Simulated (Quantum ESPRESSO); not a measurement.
The system is PIr2.

```
Ir P
1.0
     0.00000    2.76750    2.76750
     2.76750    0.00000    2.76750
     2.76750    2.76750    0.00000
Ir P
2 1
Cartesian
  4.1513 4.1513 4.1513
  1.3838 1.3838 1.3838
  0.0000 0.0000 0.0000
```

Base run:

| Quantity | Value |
| --- | --- |
| Program | Quantum ESPRESSO 7.5 |
| Functional | LDA |
| Potentials or basis | GBRV 1.5 LDA |
| Cutoff | 612 eV |
| Density cutoff | 4898 eV |
| k mesh | 8 × 8 × 8 |
| Occupations | fermi-dirac, width 0.05 eV |
| Spin | no spin polarisation |

Its results: band gap on the k mesh none (metal or under the smearing width); pressure -4.6 GPa.

The run is repeated on the same cell with these changes: functional from LDA to PBEsol; potentials or basis from GBRV 1.5 LDA to GBRV 1.5 PBEsol. What comes out?

Band gap on the k mesh none (metal or under the smearing width); pressure -0.3 GPa.

Caveats: some levels on the path didn't converge; spin-orbit coupling is left out, which moves the levels of the heavy elements.

Wall time of the runs with 3 atoms in the input: LDA band structure, 41 s; PBEsol band structure, 42 s. They ran on 2 MPI ranks of Arm Neoverse V2. The times give a sense of scale, and aren't a controlled comparison. The hosts were shared, so the times are rough.
